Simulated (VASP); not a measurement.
The system is Cu2O (Cuprite).

```
Cu O
1.0
     4.26000    0.00000    0.00000
     0.00000    4.26000    0.00000
     0.00000    0.00000    4.26000
Cu O
4 2
Direct
  0.75000 0.25000 0.75000
  0.75000 0.75000 0.25000
  0.25000 0.75000 0.75000
  0.25000 0.25000 0.25000
  0.50000 0.50000 0.50000
  0.00000 0.00000 0.00000
```

```yaml
Program: VASP 6.6.1
Task: relaxation of cell and atoms
Functional: BLYP
Potentials_or_basis: VASP PAW PBE potentials, release 64 (Cu, O)
Cutoff: 600 eV
k_mesh: 6 × 6 × 6
Occupations: fermi-dirac, width 0.05 eV
Spin: no spin polarisation
```

At the start: pressure 9.6 GPa; volume 12.88 Å³/atom.

Q: How do energy, volume and symmetry change on relaxing?

A: Over 3 steps the energy falls by 30.6 meV/atom and the volume is 13.98 Å³/atom (+8.5 %); space group Pn-3m (No. 224, to 0.05 Å).

Step by step:
| step | energy change (eV) | largest force (eV/Å) | pressure (GPa) | volume (Å³) |
| --- | --- | --- | --- | --- |
| 1 | 0.0000 | 0.0000 | 9.63 | 77.31 |
| 2 | -0.1639 | 0.0000 | -2.58 | 86.30 |
| 3 | -0.1836 | 0.0000 | 0.00 | 83.88 |

Final structure:
```
CELL_PARAMETERS angstrom
4.37742 0.00000 0.00000
0.00000 4.37742 0.00000
0.00000 0.00000 4.37742
ATOMIC_POSITIONS crystal
Cu 0.75000 0.25000 0.75000
Cu 0.75000 0.75000 0.25000
Cu 0.25000 0.75000 0.75000
Cu 0.25000 0.25000 0.25000
O 0.50000 0.50000 0.50000
O 0.00000 0.00000 0.00000
```

Caveat: the PAW data sets were made with another functional, which shifts forces and pressure a little.

Timing: the BLYP cell relaxation behind this (6 atoms in its input) took 2.1 min of wall time on one MPI rank of Intel Xeon 6975P-C (Granite Rapids). Command: `mpirun -np 1 vasp_std > vasp.out`. The host was shared, so the time is rough.
